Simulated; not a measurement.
# SiO2: a test of stability by relaxation, part 2 of 3

This session takes SiO2 and sets out to relax the cell and disturb the structure and relax it again.

DFT LDA, scalar-relativistic, plane waves, PAW. Earlier steps stand in the parts before.

## Step 4: Zero of the scan

The input, input.yaml:

```yaml
crystal:
  lattice:
    - [4.8681134451, 0.0, 0.0]
    - [-2.4340567226, 4.215909912, 0.0]
    - [0.0, 0.0, 5.3667873538]
  atoms:
    - { symbol: Si, position: [0.4649651647, 0.0, 0.3333333333] }
    - { symbol: Si, position: [0.0, 0.4649651647, 0.6666666667] }
    - { symbol: Si, position: [0.5350348353, 0.5350348353, 0.0] }
    - { symbol: O, position: [0.411248025, 0.2757724254, 0.2209258918] }
    - { symbol: O, position: [0.7242275746, 0.1354755996, 0.5542592251] }
    - { symbol: O, position: [0.8645244004, 0.588751975, 0.8875925585] }
    - { symbol: O, position: [0.2757724254, 0.411248025, 0.7790741082] }
    - { symbol: O, position: [0.1354755996, 0.7242275746, 0.4457407749] }
    - { symbol: O, position: [0.588751975, 0.8645244004, 0.1124074415] }
basis:
  ecutwfc: 420
kpoints:
  mp_grid: { grid: [6, 6, 4] }
hamiltonian:
  xc: lda
scf:
  occupations: { method: gaussian, width: 0.05 }
output:
  forces: true
  stress: true
  eigenvalues: true
```

Launch:

```bash
dft run input.yaml --threads 2 --pin off --max-ram 5120MiB --backend cpu --events-out ev --progress --plain --runs-dir out
```

Log:

```text
Warning: RAYON_NUM_THREADS=2 ignored (pool sized by the plan → 2); use --threads N
Engine: dft, x86_64-unknown-linux-gnu
Pseudopotentials: kind: paw
Pseudopotential: Si, paw, valence charge 4, recommended cutoff 420 eV (normal), Si.paw
Pseudopotential: O, paw, valence charge 6, recommended cutoff 420 eV (normal), O.paw
Functional definition: SPW92
  exchange = slater_x
  correlation = pw_c
Crystal: 9 atoms, lattice volume = 110.145 Å³
Basis set: ecut = 420 eV, 2171 PW (Γ)
Bands: 33, of which v1, the nominal top of the filled ones, is band 24 counted from 1 (23 counted from 0)
Symmetry: 6 space group operations
Space group: P3121 (ITA 152), of the structure as read, at distance tolerance 4.8e-5 Å
k-points: 24 of 144 (time reversal used)
Non-local potential: Si, projectors of the file, l = 0: 2, l = 1: 2, l = 2: 2
Non-local potential: O, projectors of the file, l = 0: 2, l = 1: 2, l = 2: 1
PAW form: soft (Blöchl's): semilocal exchange-correlation on the pseudo side does not see the compensation charge
PAW frozen core: Si, regenerated for the run's functional, and the local potential with it (the file was generated under x = pbe(κ = 0.804, μ = 0.2195149727645171), c = pbe(β = 0.06672455060314922))
PAW frozen core: O, regenerated for the run's functional, and the local potential with it (the file was generated under x = pbe(κ = 0.804, μ = 0.2195149727645171), c = pbe(β = 0.06672455060314922))
PAW one-centre angular grid: Si, 110 points (default); XC on 64 Gauss nodes
PAW one-centre angular grid: O, 110 points (default); XC on 64 Gauss nodes
Initial density: superposition of atomic densities (neutral atoms: chi_scale 0, normalization atom), corrected by the library's trained network
Initial wavefunctions: pseudopotential atomic-orbital guess
Functional: x = slater, c = lda
SCF iter   1: F=—  HF=-5168.216684 eV  |F-HF|=—  |Δ(HF+E_count)|=         —  Δρ=1.40e-2  dr2=1.93e-1  ethr=1.77e-3  ⟨swp⟩=6.9  Hψ=4326  notcnv=0  defer=9
preconditioner: auto → Resta (q_TF=auto, 2.376 Å⁻¹)  ε∞=3.2  [insulator: Δε(μ)=5.668 eV  Ē_g=16.633 eV  σ=0.050 eV  W_gap=1.00  n_scr=22 (ndim 8)  ℏωp=24.5 eV  f_vac=0.097  D(μ)=0.00/eV (n_scr^D=0)  ε∞_Penn≈3.2]
SCF iter   2: F=—  HF=-5168.162207 eV  |F-HF|=—  |Δ(HF+E_count)|=   5.45e-2  Δρ=3.67e-3  dr2=5.55e-3  ethr=4.01e-4  ⟨swp⟩=2.2  Hψ=1551  notcnv=0  defer=79
SCF iter   3: F=—  HF=-5168.160860 eV  |F-HF|=—  |Δ(HF+E_count)|=   1.35e-3  Δρ=1.74e-3  dr2=2.02e-3  ethr=1.16e-5  ⟨swp⟩=1.7  Hψ=859  notcnv=0  defer=55
automatic band count: iteration 3 solves 32 bands in place of 33: the levels show a gap, and the empty bands left out lie too high to hold charge; the band table lists the bands solved (type scf.n_extra_bands for more)
SCF iter   4: F=—  HF=-5168.160329 eV  |F-HF|=—  |Δ(HF+E_count)|=   5.31e-4  Δρ=1.46e-4  dr2=3.06e-5  ethr=4.20e-6  ⟨swp⟩=2.0  Hψ=1145  notcnv=0  defer=55
SCF iter   5: F=—  HF=-5168.160343 eV  |F-HF|=—  |Δ(HF+E_count)|=   1.33e-5  Δρ=2.66e-5  dr2=6.58e-7  ethr=6.37e-8  ⟨swp⟩=2.7  Hψ=1314  notcnv=0  defer=55
SCF iter   6: F=-5168.160343 eV  HF=-5168.160343 eV  |F-HF|=1.97e-8  |Δ(HF+E_count)|=   2.73e-7  Δρ=4.26e-6  dr2=1.99e-8  ethr=2.08e-10  ⟨swp⟩=11.0  Hψ=3615  notcnv=0
SCF 1 converged in 6 iterations: F = -5168.160343 eV  dr2 = 1.99e-8
SCF converged after 6 iterations
Free energy (F): -5168.160343 eV
Harris-Foulkes:  -5168.160343 eV  (|F-HF|=1.97e-8)
Internal energy: -5168.160343 eV  (E = F + TS)
E sigma→0 (E₀):  -5168.160343 eV
Fermi energy:    5.367613 eV
--- Per-component energies (eV) ---
  E_band       = -206.470788
  E_kinetic    = 1202.370563
  E_local      = -2884.889941  (includes V_loc(G=0)·N_el)
  E_nonlocal   = 376.809267
  E_hartree    = 1021.657983
  E_xc         = -602.900430
  E_vxc        = -705.599813  (∫ρ·V_xc dr)
  E_paw        = -2349.120378  (= ΣΔE_a)
  E_vpaw       = -238.491926  (= ΣTr[D̂ρ^β])
  E_aug_tail   = 0.015935  (compensation charges beyond the density's cutoff)
  E_ewald      = -1932.937863
  E_core_change = 0.834521  (= ΣΔE_core)
  E_smearing   = -0.000000  (= −TS)
  E_closure    = -0.000000  (closes the sum)
  Σ components = -5168.160343   (vs F -5168.160343, Δ=0.00e0)
--- Forces (eV/Å), atoms counted from 1 ---
  atom   1  Si    -0.00020786    -0.00000000     0.00000000
  atom   2  Si     0.00010393    -0.00018001    -0.00000000
  atom   3  Si     0.00010393     0.00018001     0.00000000
  atom   4  O     -0.00070310     0.00035760     0.00011395
  atom   5  O      0.00004186    -0.00078770     0.00011395
  atom   6  O      0.00066124     0.00043010     0.00011395
  atom   7  O      0.00066124    -0.00043010    -0.00011395
  atom   8  O     -0.00070310    -0.00035760    -0.00011395
  atom   9  O      0.00004186     0.00078770    -0.00011395
  max |Σ_I F_I| component: 5.55e-17 eV/Å
--- Stress (GPa, compression-positive) ---
       -0.033644       0.000000      -0.000000
        0.000000      -0.033644       0.000000
       -0.000000       0.000000      -0.033185
  P = ⅓ Tr σ = -0.0335 GPa (-0.335 kbar)
--- Band table (eV; the first three rows and the last of 24) ---
  k-point 0: bands = ["-16.7688", "-15.1554", "-15.1554", "-14.4530", "-14.4478", "-14.4478", "-5.7276", "-5.7276", "-3.0118", "-2.9302", "-2.7722", "-2.7722", "-0.5796", "-0.5796", "-0.2594", "-0.0173", "0.9986", "0.9986", "1.0560", "1.4036", "1.4036", "1.6115", "2.1609", "2.1609", "8.2790", "11.5142", "11.5142", "12.1597", "12.1597", "13.3271", "13.9673", "14.5552"]
  k-point 1: bands = ["-16.6395", "-15.7402", "-14.6823", "-14.4604", "-14.4557", "-14.4283", "-6.5140", "-4.7097", "-3.2317", "-3.0501", "-2.9970", "-2.4036", "-0.6620", "-0.3189", "-0.1851", "0.1898", "0.7147", "0.8479", "0.9823", "0.9844", "1.3141", "1.7865", "2.2581", "2.3423", "8.8927", "11.3600", "11.4831", "11.5571", "12.5801", "13.0065", "13.6217", "14.2284"]
  k-point 2: bands = ["-16.2738", "-16.2738", "-14.4961", "-14.4608", "-14.4608", "-14.4188", "-6.8115", "-3.7891", "-3.7891", "-3.1326", "-3.1326", "-2.1996", "-0.3165", "-0.3165", "-0.2519", "0.4039", "0.4039", "0.6710", "0.6710", "0.9856", "1.1739", "2.1651", "2.1651", "2.3836", "10.2585", "10.2585", "11.2546", "11.9441", "11.9441", "12.9732", "13.8964", "13.9192"]
  k-point 23: bands = ["-16.1241", "-15.4804", "-15.4804", "-14.5838", "-14.5141", "-14.5141", "-5.1811", "-5.1811", "-4.0564", "-2.6692", "-2.6692", "-2.5291", "-0.9029", "-0.4167", "-0.4167", "0.4858", "0.4858", "0.5329", "1.4518", "1.5090", "1.5090", "1.6984", "1.8735", "1.8735", "11.4190", "11.9669", "11.9669", "12.3275", "12.3275", "12.5002", "13.2576", "13.2576"]
```

Wall time 1.2 s (2 threads of AMD EPYC 9R45 (Zen 5), shared host); peak memory 0.4 GiB.

The reference gives a free energy of -5168.1603 eV, pressure -0.03 GPa, largest force 0.001 eV/Å and gap on the mesh 5.82 eV.

## Step 5: The disturbance

Atom 1 moved 1.20 Å. Displacements in the unstrained cell, with the mean shift removed:

| atom | ux (Å) | uy (Å) | uz (Å) |
| --- | --- | --- | --- |
| Si1 | -0.526 | -0.326 | -0.869 |
| Si2 | 0.066 | 0.041 | 0.109 |
| Si3 | 0.066 | 0.041 | 0.109 |
| O4 | 0.066 | 0.041 | 0.109 |
| O5 | 0.066 | 0.041 | 0.109 |
| O6 | 0.066 | 0.041 | 0.109 |
| O7 | 0.066 | 0.041 | 0.109 |
| O8 | 0.066 | 0.041 | 0.109 |
| O9 | 0.066 | 0.041 | 0.109 |

## Step 6: The disturbed cell, one point

The input, input.yaml:

```yaml
crystal:
  lattice:
    - [4.8681134451, 0.0, 0.0]
    - [-2.4340567226, 4.215909912, 0.0]
    - [0.0, 0.0, 5.3667873538]
  atoms:
    - { symbol: Si, position: [0.3182574603, -0.0773688793, 0.1714453372] }
    - { symbol: Si, position: [0.018338463, 0.4746362746, 0.6869026662] }
    - { symbol: Si, position: [0.5533732983, 0.5447059452, 0.0202359995] }
    - { symbol: O, position: [0.429586488, 0.2854435353, 0.2411618913] }
    - { symbol: O, position: [0.7425660376, 0.1451467095, 0.5744952247] }
    - { symbol: O, position: [0.8828628634, 0.5984230849, 0.907828558] }
    - { symbol: O, position: [0.2941108884, 0.4209191349, 0.7993101077] }
    - { symbol: O, position: [0.1538140626, 0.7338986845, 0.4659767744] }
    - { symbol: O, position: [0.607090438, 0.8741955103, 0.1326434411] }
basis:
  ecutwfc: 420
kpoints:
  mp_grid: { grid: [6, 6, 4] }
hamiltonian:
  xc: lda
scf:
  occupations: { method: gaussian, width: 0.05 }
output:
  forces: true
  stress: true
  eigenvalues: true
  write_density: true
  write_potential: true
  elf: true
  volumetric_format: npy
```

Launch:

```bash
dft run input.yaml --threads 2 --pin off --max-ram 5120MiB --backend cpu --events-out ev --progress --plain --runs-dir out
```

Log:

```text
Warning: RAYON_NUM_THREADS=2 ignored (pool sized by the plan → 2); use --threads N
Engine: dft, x86_64-unknown-linux-gnu
Pseudopotentials: kind: paw
Pseudopotential: Si, paw, valence charge 4, recommended cutoff 420 eV (normal), Si.paw
Pseudopotential: O, paw, valence charge 6, recommended cutoff 420 eV (normal), O.paw
Functional definition: SPW92
  exchange = slater_x
  correlation = pw_c
Crystal: 9 atoms, lattice volume = 110.145 Å³
Basis set: ecut = 420 eV, 2171 PW (Γ)
Bands: 33, of which v1, the nominal top of the filled ones, is band 24 counted from 1 (23 counted from 0)
Symmetry: 1 space group operations
Space group: P1 (ITA 1), of the structure as read, at distance tolerance 4.8e-5 Å
k-points: 76 of 144 (time reversal used)
Non-local potential: Si, projectors of the file, l = 0: 2, l = 1: 2, l = 2: 2
Non-local potential: O, projectors of the file, l = 0: 2, l = 1: 2, l = 2: 1
PAW form: soft (Blöchl's): semilocal exchange-correlation on the pseudo side does not see the compensation charge
PAW frozen core: Si, regenerated for the run's functional, and the local potential with it (the file was generated under x = pbe(κ = 0.804, μ = 0.2195149727645171), c = pbe(β = 0.06672455060314922))
PAW frozen core: O, regenerated for the run's functional, and the local potential with it (the file was generated under x = pbe(κ = 0.804, μ = 0.2195149727645171), c = pbe(β = 0.06672455060314922))
PAW one-centre angular grid: Si, 110 points (default); XC on 64 Gauss nodes
PAW one-centre angular grid: O, 110 points (default); XC on 64 Gauss nodes
Initial density: superposition of atomic densities (neutral atoms: chi_scale 0, normalization atom), corrected by the library's trained network
Initial wavefunctions: pseudopotential atomic-orbital guess
Functional: x = slater, c = lda
SCF iter   1: F=—  HF=-5161.876111 eV  |F-HF|=—  |Δ(HF+E_count)|=         —  Δρ=1.67e-2  dr2=2.66e-1  ethr=1.77e-3  ⟨swp⟩=6.8  Hψ=13648  notcnv=0  defer=84
preconditioner: auto → Resta (q_TF=auto, 2.376 Å⁻¹)  ε∞=3.6  [insulator: Δε(μ)=0.391 eV  Ē_g=15.194 eV  σ=0.050 eV  W_gap=1.00  n_scr=22 (ndim 8)  ℏωp=24.5 eV  f_vac=0.068  D(μ)=0.00/eV (n_scr^D=0)  ε∞_Penn≈3.6]
SCF iter   2: F=—  HF=-5161.806007 eV  |F-HF|=—  |Δ(HF+E_count)|=   7.01e-2  Δρ=7.90e-3  dr2=3.72e-2  ethr=5.55e-4  ⟨swp⟩=2.5  Hψ=4840  notcnv=0  defer=285
SCF iter   3: F=—  HF=-5161.801377 eV  |F-HF|=—  |Δ(HF+E_count)|=   4.63e-3  Δρ=4.52e-3  dr2=3.41e-2  ethr=7.76e-5  ⟨swp⟩=2.0  Hψ=4058  notcnv=0  defer=285
SCF iter   4: F=—  HF=-5161.796646 eV  |F-HF|=—  |Δ(HF+E_count)|=   4.73e-3  Δρ=2.45e-3  dr2=4.91e-3  ethr=7.10e-5  ⟨swp⟩=2.0  Hψ=3016  notcnv=0  defer=285
SCF iter   5: F=—  HF=-5161.795558 eV  |F-HF|=—  |Δ(HF+E_count)|=   1.09e-3  Δρ=5.52e-4  dr2=3.42e-4  ethr=1.02e-5  ⟨swp⟩=2.0  Hψ=3511  notcnv=0  defer=276
SCF iter   6: F=—  HF=-5161.795536 eV  |F-HF|=—  |Δ(HF+E_count)|=   2.23e-5  Δρ=2.52e-4  dr2=5.89e-5  ethr=7.13e-7  ⟨swp⟩=2.9  Hψ=3873  notcnv=0  defer=276
SCF iter   7: F=—  HF=-5161.795530 eV  |F-HF|=—  |Δ(HF+E_count)|=   6.26e-6  Δρ=4.98e-5  dr2=2.53e-6  ethr=1.23e-7  ⟨swp⟩=2.2  Hψ=3642  notcnv=0  defer=276
SCF iter   8: F=—  HF=-5161.795531 eV  |F-HF|=—  |Δ(HF+E_count)|=   8.48e-7  Δρ=2.20e-5  dr2=4.51e-7  ethr=5.26e-9  ⟨swp⟩=2.0  Hψ=3707  notcnv=0  defer=276
SCF iter   9: F=—  HF=-5161.795531 eV  |F-HF|=—  |Δ(HF+E_count)|=   2.35e-8  Δρ=1.09e-5  dr2=1.17e-7  ethr=2.08e-10  ⟨swp⟩=18.1  Hψ=20679  notcnv=0
SCF iter  10: F=-5161.795531 eV  HF=-5161.795531 eV  |F-HF|=1.16e-9  |Δ(HF+E_count)|=   5.17e-9  Δρ=2.96e-6  dr2=1.10e-8  ethr=2.08e-10  ⟨swp⟩=9.0  Hψ=14708  notcnv=0
SCF 1 converged in 10 iterations: F = -5161.795531 eV  dr2 = 1.10e-8
SCF converged after 10 iterations
Free energy (F): -5161.795531 eV
Harris-Foulkes:  -5161.795531 eV  (|F-HF|=1.16e-9)
Internal energy: -5161.795517 eV  (E = F + TS)
E sigma→0 (E₀):  -5161.795524 eV
Entropy (-TS):   -0.000013 eV (-0.001 meV/atom)
Fermi energy:    4.913350 eV
--- Per-component energies (eV) ---
  E_band       = -195.976181
  E_kinetic    = 1192.507785
  E_local      = -2797.008391  (includes V_loc(G=0)·N_el)
  E_nonlocal   = 376.572395
  E_hartree    = 984.853475
  E_xc         = -600.794076
  E_vxc        = -702.802078  (∫ρ·V_xc dr)
  E_paw        = -2345.953730  (= ΣΔE_a)
  E_vpaw       = -234.969925  (= ΣTr[D̂ρ^β])
  E_aug_tail   = 0.015578  (compensation charges beyond the density's cutoff)
  E_ewald      = -1972.823074
  E_core_change = 0.834521  (= ΣΔE_core)
  E_smearing   = -0.000013  (= −TS)
  E_closure    = 0.000000  (closes the sum)
  Σ components = -5161.795531   (vs F -5161.795531, Δ=0.00e0)
--- Forces (eV/Å), atoms counted from 1 ---
  atom   1  Si    -2.32683647    -1.23068677     7.14303091
  atom   2  Si    -0.35469008    -3.64932756    -4.83927579
  atom   3  Si    -1.01872959    -0.32312366    -1.37364122
  atom   4  O     -0.41364072    -0.50904777    -1.26906194
  atom   5  O      0.37506715     1.33300593     1.79655225
  atom   6  O      1.15077689     2.24373790     2.29760976
  atom   7  O      1.06293187     0.59899834     1.34604038
  atom   8  O      0.04490502     1.93507894    -3.89228466
  atom   9  O      1.48021379    -0.39862360    -1.20898389
  max |Σ_I F_I| component: 1.42e-5 eV/Å
--- Stress (GPa, compression-positive) ---
        9.372804      -5.779021      -3.707423
       -5.779021       0.599561       2.407613
       -3.707423       2.407613     -11.255515
  P = ⅓ Tr σ = -0.4277 GPa (-4.277 kbar)
--- Band table (eV; the first three rows and the last of 76) ---
  k-point 0: bands = ["-17.6724", "-16.4248", "-15.7427", "-14.9757", "-13.6796", "-10.8634", "-6.5428", "-5.2582", "-3.5740", "-3.2793", "-3.0355", "-2.0857", "-1.3983", "-1.1662", "-0.5127", "0.0402", "0.3438", "0.6585", "1.1529", "1.3431", "2.2937", "3.5245", "4.2008", "4.6051", "5.0068", "9.6071", "9.9683", "10.5878", "12.2825", "12.3527", "13.3128", "13.5386", "13.9255"]
  k-point 1: bands = ["-17.6413", "-16.4629", "-15.7459", "-15.0048", "-13.6364", "-10.8530", "-6.7686", "-4.9566", "-3.6286", "-3.2517", "-2.9555", "-2.2225", "-1.3570", "-1.0680", "-0.5015", "-0.2305", "0.3549", "0.7808", "1.0793", "1.4008", "2.3257", "3.3313", "4.3638", "4.5644", "5.2260", "9.1614", "10.0195", "10.7786", "12.1427", "12.6272", "13.2122", "13.5842", "13.7450"]
  k-point 2: bands = ["-17.6078", "-16.5042", "-15.7491", "-15.0308", "-13.5956", "-10.8425", "-6.9384", "-4.7120", "-3.6930", "-3.1881", "-2.8252", "-2.4372", "-1.1654", "-1.0078", "-0.6835", "-0.3954", "0.3439", "0.9058", "1.0312", "1.4229", "2.3724", "3.2046", "4.4283", "4.5600", "5.4418", "8.7541", "10.0548", "11.3372", "11.6261", "12.8489", "13.0654", "13.5662", "13.9537"]
  k-point 75: bands = ["-17.0658", "-16.6921", "-16.2034", "-15.1226", "-13.6449", "-10.8654", "-5.6570", "-5.0672", "-4.2892", "-3.3786", "-2.6753", "-2.0211", "-1.4120", "-1.1188", "-0.7493", "-0.5262", "0.2151", "0.9084", "0.9116", "1.4596", "2.3561", "3.3735", "4.5319", "4.6587", "5.6739", "8.9062", "9.3528", "11.4758", "12.2704", "12.4825", "12.8015", "13.8746", "14.1592"]
```

It took 6.5 s on 2 threads of AMD EPYC 9R45 (Zen 5), shared host; peak memory 0.53 GiB.

Density in a lattice plane of the grid's cell (edges 4.87 and 5.37 Å, at 0.294 of the third edge), which holds Si and O.

Values in e/Å³, 12 rows by 10 columns:
```
0.07 0.06 0.13 0.66 1.86 1.18 0.29 0.10 0.08 0.08
0.03 0.04 0.18 1.87 6.46 3.85 0.56 0.12 0.05 0.04
0.02 0.03 0.15 1.59 5.87 3.47 0.57 0.13 0.06 0.03
0.03 0.02 0.07 0.37 1.01 0.77 0.28 0.16 0.14 0.08
0.08 0.02 0.02 0.07 0.14 0.15 0.17 0.37 0.56 0.30
0.15 0.04 0.03 0.03 0.03 0.05 0.17 0.80 1.79 0.79
0.20 0.11 0.15 0.11 0.04 0.04 0.14 0.72 1.65 0.83
0.28 0.42 0.83 0.54 0.13 0.04 0.09 0.33 0.69 0.54
0.35 0.97 2.12 1.27 0.24 0.06 0.08 0.22 0.37 0.24
0.29 0.81 1.26 0.82 0.24 0.09 0.11 0.24 0.27 0.09
0.29 0.36 0.36 0.30 0.19 0.13 0.13 0.22 0.31 0.22
0.18 0.13 0.13 0.23 0.37 0.29 0.15 0.14 0.20 0.22
```
Columns run along the first of these edges and rows up along the second, over one cell in 10 and 12 even steps from the bottom left corner. Atoms in the plane (fractional): Si at (0.92, 0.17), O at (0.42, 0.80).

ELF in the same plane.

Values, 12 rows by 10 columns:
```
0.21 0.07 0.19 0.67 0.80 0.76 0.39 0.07 0.10 0.23
0.03 0.05 0.52 0.82 0.45 0.68 0.66 0.16 0.04 0.04
0.01 0.04 0.55 0.85 0.63 0.76 0.69 0.18 0.05 0.03
0.03 0.01 0.23 0.74 0.83 0.76 0.32 0.16 0.26 0.16
0.18 0.01 0.02 0.18 0.36 0.21 0.14 0.51 0.70 0.58
0.33 0.02 0.02 0.02 0.02 0.05 0.36 0.75 0.83 0.79
0.21 0.09 0.43 0.38 0.06 0.03 0.38 0.73 0.82 0.77
0.16 0.51 0.81 0.80 0.37 0.02 0.13 0.45 0.70 0.64
0.24 0.78 0.82 0.83 0.55 0.05 0.07 0.22 0.32 0.19
0.26 0.76 0.75 0.74 0.44 0.09 0.14 0.32 0.19 0.32
0.38 0.58 0.46 0.35 0.19 0.14 0.14 0.34 0.38 0.29
0.51 0.28 0.11 0.19 0.47 0.44 0.13 0.14 0.38 0.54
```
Columns run along the first of these edges and rows up along the second, over one cell in 10 and 12 even steps from the bottom left corner. Atoms in the plane (fractional): Si at (0.92, 0.17), O at (0.42, 0.80).

Both are smooth fields of the valence electrons: close to the nuclei they are not physical.

The highest ELF values outside the cores: 0.87 beside O, off the lines to its neighbours, 0.7 Å from O; 0.87 in the shell around O, 0.6 Å from O; 0.87 on the O–Si line, 0.7 Å from O.

## Step 7: A further run, with the input changed

Edit input.yaml of step 6 so:

```diff
@@ -21,11 +21,9 @@
   xc: lda
+  hubbard: { sites: [{ species: O, l: p, u_eff: -5.0 }] }
 scf:
   occupations: { method: gaussian, width: 0.05 }
+  max_iter: 80
 output:
   forces: true
+  eigenvalues: true
   stress: true
-  eigenvalues: true
-  write_density: true
-  write_potential: true
-  elf: true
-  volumetric_format: npy
```

Launch:

```bash
dft run input.yaml --threads 2 --pin off --max-ram 5120MiB --backend cpu --events-out ev --progress --plain --runs-dir out
```

Log, shortened:

```text
Warning: RAYON_NUM_THREADS=2 ignored (pool sized by the plan → 2); use --threads N
Si: projections on atomic orbitals take those of the free atom [Ne] 3s2 3p2, of charge +0.00 (hamiltonian.pseudopotentials.projection_atoms); the dataset's partial waves leave at most 6.1e-8 of an orbital's norm unspanned inside its sphere
[...]
  atom   5  O      0.06434965     0.43883614     1.25302570
  atom   6  O      1.05599182     2.35474902     2.16451158
  atom   7  O      1.29293489     0.03251254     0.61379472
  atom   8  O      0.04889695     2.38043913    -3.54517032
[...]
--- Stress (GPa, compression-positive) ---
       14.191175      -5.204857      -3.704236
       -5.204857       6.397531       3.353474
       -3.704237       3.353474      -4.378843
  P = ⅓ Tr σ = 5.4033 GPa (54.033 kbar)
--- Band table (eV; the first three rows and the last of 76) ---
[...]
Occupation matrices written to <dir>
```

Run time: 6.7 s. Hardware: 2 threads of AMD EPYC 9R45 (Zen 5), shared host; peak memory 0.61 GiB.

## Step 8: Checking the result

The program finished normally. Convergence says nothing about whether the input makes sense.

In the input, hamiltonian.hubbard.sites is [{species: O, l: p, u_eff: -5.0}]. The U is negative: it rewards fractional occupations of the shell, where a positive U penalises them, and shifts its filled levels up and its empty ones down.

To undo it: delete hamiltonian.hubbard.sites.

| run | ending | energy change | pressure (GPa) | gap (eV) | force (eV/Å) | cycles | time |
| --- | --- | --- | --- | --- | --- | --- | --- |
| step 6 | converged | 0 | -0.4 | 0.20 | 7.61 | 10 | 6.5 s |
| altered | converged | -1.33 eV/atom (Hubbard term changed: no physical gain or loss) | 5.4 | 0.00 | 6.71 | 13 | 6.7 s |

Changing the Hubbard U moves the energy by -1.33 eV/atom, and the pressure goes from -0.4 to 5.4 GPa, the gap on the mesh closes (it was 0.20 eV) and the largest force goes from 7.61 to 6.71 eV/Å. The U term adds an energy of its own, so the shift says nothing about which run is better.

(Continued in part 3 of 3.)
